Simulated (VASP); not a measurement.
# Find the fault: BP, quasiparticle self-consistent GW on PBE

BP, F-43m (no. 216), 2 atoms in the cell. PBE, GW; PAW potentials P_GW, B_GW (PBE set).

The run ends normally, but its results are wrong: correction of the gap between the band edges on the mesh 1.15 in place of 1.42 eV.

The input:

INCAR.step1:
```
ALGO     = Normal         # electronic algorithm
EDIFF    = 1E-8           # SCF threshold, eV
ENCUT    = 400            # plane-wave cutoff, eV
GGA      = PE             # functional
ISMEAR   = 0              # smearing method
LASPH    = True           # aspherical terms in the spheres
LCHARG   = False          # write CHGCAR
LREAL    = False          # projectors in reciprocal space
LWAVE    = True           # write WAVECAR
NELM     = 150            # most SCF steps
PREC     = Accurate       # precision mode
SIGMA    = 0.05           # smearing width, eV
```

INCAR.step2, as INCAR.step1 but for:
```
- ALGO = Normal
- LWAVE = True
- NELM = 150
+ ALGO = Exact
+ ISTART = 1
+ LOPTICS = True
+ LWAVE = False
+ NBANDS = 64
+ NELM = 1
```

INCAR.step3, as INCAR.step2 but for:
```
- ALGO = Exact
- EDIFF = 1E-8
- NELM = 1
+ ALGO = QPGW
+ ENCUTGW = 130
+ LPEAD = True
+ NBANDSGW = 12
+ NELMGW = 4
+ NOMEGA = 96
+ OMEGAMAX = 20
+ PRECFOCK = Fast
```

KPOINTS:
```
k-points
0
Gamma
  2 2 2
```

POSCAR:
```
BP
1.0
    0.0000000000      2.2690000000      2.2690000000
    2.2690000000      0.0000000000      2.2690000000
    2.2690000000      2.2690000000      0.0000000000
P B
1 1
Direct
    0.7500000000      0.7500000000      0.7500000000
    0.0000000000      0.0000000000      0.0000000000
```

Commands (each step's output is kept before the next begins):
```
cat potpaw_PBE.64/P_GW/POTCAR potpaw_PBE.64/B_GW/POTCAR > POTCAR
cp INCAR.step1 INCAR
mpirun -np 4 vasp_std > vasp.out
cp INCAR.step2 INCAR
mpirun -np 4 vasp_std > vasp.out
cp INCAR.step3 INCAR
mpirun -np 4 vasp_std > vasp.out
```

## Answer

Cause: empty states never written. The GW step needs the empty states of the step before, which LWAVE = False keeps from being written.

Changes that mend it:
```
(step 2)
- LWAVE = False
+ LWAVE = True
```

The working inputs serve as the yardstick here. Their own meshes and cutoffs needn't be converged.

Time and hardware: 3 timed runs behind this (inputs of 2 atoms) needed 10 s to 7.7 min of wall time each, on 4 MPI ranks of Intel Xeon 6975P-C (Granite Rapids). Among them: PBE relaxation, 7.7 min. The hosts were shared, so the times are rough.
